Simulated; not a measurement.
**Li2Se with Te replacing Se: which input changes reach the field gradients?**

Cell: a supercell of Li2Se (antifluorite type, Fm-3m) built from a Materials Project structure (computed, not necessarily an observed phase), with all atoms left at the host's positions.

```cif
data_Li16TeSe7
_symmetry_space_group_name_H-M 'Fm-3m'
_symmetry_Int_Tables_number 225
_cell_length_a 11.9042
_cell_length_b 11.9042
_cell_length_c 11.9042
_cell_angle_alpha 90.000
_cell_angle_beta 90.000
_cell_angle_gamma 90.000
loop_
_atom_site_label
_atom_site_type_symbol
_atom_site_symmetry_multiplicity
_atom_site_Wyckoff_symbol
_atom_site_fract_x
_atom_site_fract_y
_atom_site_fract_z
Li1 Li 32 f 0.3750 0.3750 0.3750
Li4 Li 32 f 0.8750 0.6250 0.6250
Te Te 4 a 0.0000 0.0000 0.0000
Se18 Se 24 d 0.2500 0.2500 0.0000
Se24 Se 4 b 0.5000 0.5000 0.5000
```

One atom of each set is listed; the run and its k-mesh use a cell of 24 atoms with edges of 8.42, 8.42, 8.42 Å.

Reference run. Computed with an electronic-structure code: DFT, PBE, plane waves and PAW, scalar-relativistic, 420 eV cutoff, Γ-centred 3×3×3 k-points, Fermi–Dirac smearing 0.01 eV.

It gives V_zz (10²¹ V/m²) Se18 -0.14 (η 0.95), among others. Each of these runs changes the input as listed (caps on SCF iterations aside):

A. scf.convergence.dr2_threshold: not typed → 0.0
B. scf.lower_state_search: not typed → off; kpoints.mp_grid.shift: not typed → [0.5, 0.5, 0.5]

Problem. Which of these changes matter for the gradients?

Solution. 

```
run  Se18 V_zz (η)  largest change of a gradient tensor, all atoms                                                                                        note
  A              –                                               –          refused: invalid value for `scf.convergence.dr2_threshold`: must be finite and > 0
  B    0.17 (0.79)                                            0.07  converged; the mesh lowers the symmetry; on Se18 the largest value lies along another axis
```

Run B moves a gradient tensor by up to 0.07, on Te (V_zz from 0.00 to 0.066). Run A holds an SCF threshold far outside the usual range.

In run B the shift comes from kpoints.mp_grid.shift: the other keys steer the path to self-consistency or leave the density as it is.

On the reference run: The defect repeats with the cell of 24 atoms, so it feels its images: sites between two images don't show the values beside a lone defect, and zeros or small values of η there can come from the images' arrangement. The neighbours have not yet relaxed around the defect (largest force 0.51 eV/Å), so a real crystal will differ.
